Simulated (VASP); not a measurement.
Runs of VASP 6.6.1 on RbCdF3. Symmetry: Pm-3m, No. 221, cubic system. Conventional cell: a = 4.425 Å, b = 4.425 Å, c = 4.425 Å, α = 90.00°, β = 90.00°, γ = 90.00°. Cd (site symmetry m-3m) is surrounded by 6 F at 2.21 Å. Rb (site symmetry m-3m) is surrounded by 12 F at 3.13 Å. F (site symmetry 4/mmm) is surrounded by 2 Cd at 2.21 Å. The cell comes from a database or a generator and needn't be the stable form of this composition.

```csv
level,gap on the mesh (eV),pressure (GPa),relaxed volume (Å³/atom)
PBE+rVV10,3.29,0.1,17.85
PBE+dDsC,3.36,0.1,17.83
PBE+D3,3.34,0.0,18.09
PBE+D3(BJ),3.36,0.1,17.83
PBE+MBD-FI,3.38,0.0,17.63
PBE+TS-HI,3.37,0.0,17.76
PBE,(a),0.0,18.24
PBE+D2,3.42,0.0,17.20
PBE+D4,3.35,0.0,17.95
PBE+TS,(b),0.0,17.01
```

Alike in all rows: task relaxation of cell and atoms; potentials or basis VASP PAW PBE potentials, release 64 (Cd, Rb_sv, F); no spin polarisation; cell relaxed; k mesh 5 × 5 × 5; cutoff (eV) 600; smearing fermi-dirac 0.05 eV.

Fill in the values left out.

(a) 3.32; (b) 3.43.

Caveats: an odd mesh through Γ misses points on the zone boundary, where band edges often lie.

A k mesh can miss the band edges, and the runs leave out spin-orbit coupling on Cd, Rb.

Cost: 10 timed runs behind this (inputs of 5 atoms) took 17 to 98 s of wall time each (median 25 s), on one MPI rank of Intel Xeon 6975P-C (Granite Rapids). Among them: PBE+D3(BJ) cell relaxation, 17 s; PBE+D2 cell relaxation, 17 s; PBE cell relaxation, 23 s; PBE+D4 cell relaxation, 24 s. Each time covers all that its run computed. The hosts were shared with other jobs, which can slow a run.
